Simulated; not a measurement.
**PbSe: a single-point run**

The task is a single-point run on PbSe. The structure is shown as the input types it.

Method: density functional or hybrid calculation with the settings of its input, plane waves (as first typed).

4 further runs of the same task are left out: 1 for a known fault of the program, 2 that didn't finish, 1 set aside as unsound or not needed.

## (1) The starting structure

It takes space group Fm-3m (No. 225, cubic). The conventional cell has a = 6.139 Å, b = 6.139 Å, c = 6.139 Å, α = 90.00°, β = 90.00°, γ = 90.00°. Pb (site symmetry m-3m) is surrounded by 6 Se at 3.07 Å. Se (site symmetry m-3m) is surrounded by 6 Pb at 3.07 Å.

Coordinates:

```
Pb Se
1.0
     0.00000    3.06969    3.06969
     3.06969    0.00000    3.06969
     3.06969    3.06969    0.00000
Pb Se
1 1
Direct
  0.00000 0.00000 0.00000
  0.50000 0.50000 0.50000
```

## (2) Running it

input.yaml

```yaml
crystal:
  lattice:
    - [0.0, 3.0696893639, 3.0696893639]
    - [3.0696893639, 0.0, 3.0696893639]
    - [3.0696893639, 3.0696893639, 0.0]
  atoms:
    - { symbol: Pb, position: [0.0, 0.0, 0.0] }
    - { symbol: Se, position: [0.5, 0.5, 0.5] }
kpoints:
  mp_grid: { grid: [6, 6, 6] }
hamiltonian:
  xc: pbesol
scf:
  occupations: { method: fixed }
  n_extra_bands: 4
  max_iter: 76
output:
  forces: true
  stress: true
  eigenvalues: true
basis:
  ecutwfc: 120
```

Started as:

```bash
dft run input.yaml --threads 4 --pin off --max-ram 3686MiB --backend cpu --events-out ev --progress --plain --runs-dir out
```

What happens when this is run?

This run ends as converged, with warnings (cutoff below recommended). It gives a pressure of -17 GPa, which is large.

The suspect setting: basis.ecutwfc is 120. The basis cutoff is far too low: the plane waves can't represent the orbitals near the cores. The potentials' recommended cutoff is 420 eV.

To check: delete basis.ecutwfc (the default then holds).

Of two timed runs behind this (inputs of 2 atoms), the shorter took 2.4 s of wall time and the longer 3.6 s, on 4 threads (processor not recorded). For example: PBEsol single point, 3.6 s. The program was a development build.
